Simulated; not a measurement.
**Calculated ¹⁷O NMR of the central transition for K3B6BrO10**

Cell: a measured structure from the Crystallography Open Database (COD), ions relaxed with PBE at fixed cell.

Space group R3m:H (No. 160); a = 10.1252, c = 8.8687 Å, γ = 120.00°.

| site | Wyckoff | site symmetry | x | y | z |
| --- | --- | --- | --- | --- | --- |
| K | 9b | .m | 0.8466 | 0.6933 | 0.2154 |
| B4 | 9b | .m | 0.0872 | 0.1745 | 0.5457 |
| B7 | 9b | .m | 0.3007 | 0.1503 | 0.6608 |
| Br | 3a | 3m | 0.0000 | 0.0000 | 0.9990 |
| O11 | 3a | 3m | 0.0000 | 0.0000 | 0.5538 |
| O12 | 9b | .m | 0.1105 | 0.8895 | 0.3880 |
| O15 | 18c | 1 | 0.2338 | 0.2349 | 0.6245 |

One atom of each set is listed; the run and its k-mesh use a cell of 20 atoms with edges of 6.55, 6.55, 6.55 Å.

Method: Kohn–Sham DFT, PBE, plane waves and PAW, scalar-relativistic, 420 eV cutoff, Γ-centred 4×4×4 k-points, Fermi–Dirac smearing 0.02 eV.

¹⁷O has I = 5/2 and Q = -25.58 mb (Pyykkö 2018); at 23.5 T its Larmor frequency is ν₀ = 135.7 MHz. Only the quadrupole interaction is simulated: positions count from each site's isotropic chemical shift, and J coupling is left out, as are shift anisotropy and dipolar coupling, which fast spinning averages.

(1) Give C_Q, η, the quadrupolar product P_Q = |C_Q|(1 + η²/3)^½, the second-order isotropic shift and the breadth of the pattern (fast magic-angle spinning) for each O site.

Results:

(1) 

| site | first shell | C_Q (MHz) | η | P_Q (MHz) | δ_QIS (ppm) | breadth (kHz) |
| --- | --- | --- | --- | --- | --- | --- |
| O11 | 3 B at 1.53 Å | 8.46 | 0.00 | 8.46 | -23.3 | 6.78 |
| O12 | 2 B at 1.38–1.46 Å, angle 129°; also 2 K at 2.85 Å | -6.52 | 0.87 | 7.29 | -17.3 | 5.27 |
| O15 | 2 B at 1.37–1.47 Å, angle 124°; also 2 K at 2.78–2.79 Å | -5.16 | 0.03 | 5.16 | -8.68 | 2.55 |

δ_QIS = −(ν_Q²/30ν₀²)[I(I+1) − 3/4](1 + η²/3) × 10⁶ ppm with ν_Q = 3|C_Q|/[2I(2I−1)]; it falls as 1/B₀² in ppm, and the breadth as 1/B₀ in kHz.

An axis of threefold or higher order runs through O11, so V_zz lies along it and η is zero. At O15 V_zz runs parallel to the line that joins its two neighbours (within 2°).

The relaxation (5 steps) took 97 s of wall time (97 s of CPU time) and 0.59 GiB at its peak, on 1 thread of Arm Neoverse V1 (aarch64; 8 cores open to the job, memory cap 2.5 GiB, no GPU), a shared host with a load of 0.6 a core.
